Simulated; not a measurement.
## GeF₂ (Fm-3m) at 2 levels of theory

One geometry, relaxed with PBE; plane waves with PAW potentials, scalar-relativistic. No spin polarisation. Gaps are the least over mesh and band path; pressure is positive in compression.

```yaml
crystal:
  lattice:
    - [1.95827, 1.13061, 3.20125]
    - [-1.95827, 1.13061, 3.20125]
    - [0.00000, -2.26122, 3.20125]
  atoms:
    - { symbol: Ge, position: [0.50000, 0.50000, 0.50000] }
    - { symbol: F, position: [0.25003, 0.25003, 0.25003] }
    - { symbol: F, position: [0.74997, 0.74997, 0.74997] }
```

| level | cutoff (eV) | k mesh | gap (eV) | pressure (GPa) |
| --- | --- | --- | --- | --- |
| PBE | 420 | 6×6×6 | 3.81 | 0.0 |

What comes out on the same cell with r2SCAN?

```csv
level,cutoff (eV),k mesh,gap (eV),pressure (GPa)
r2SCAN,500,6×6×6,4.23,-3.0
```

Another cell of GeF2 relaxed alike, in P2_12_12_1, lies 192 meV/atom lower, so this cell isn't the stable form at this level.

It was reached by relaxing an invented guess, and it needn't be the stable form of this composition.

Cost: 4 of the runs behind this (inputs of 3 to 12 atoms) took 10 s to 8.5 min of wall time each, on one thread of Intel Xeon Platinum 8259CL (Skylake/Cascade Lake). The hosts were shared, and the program was a development build.
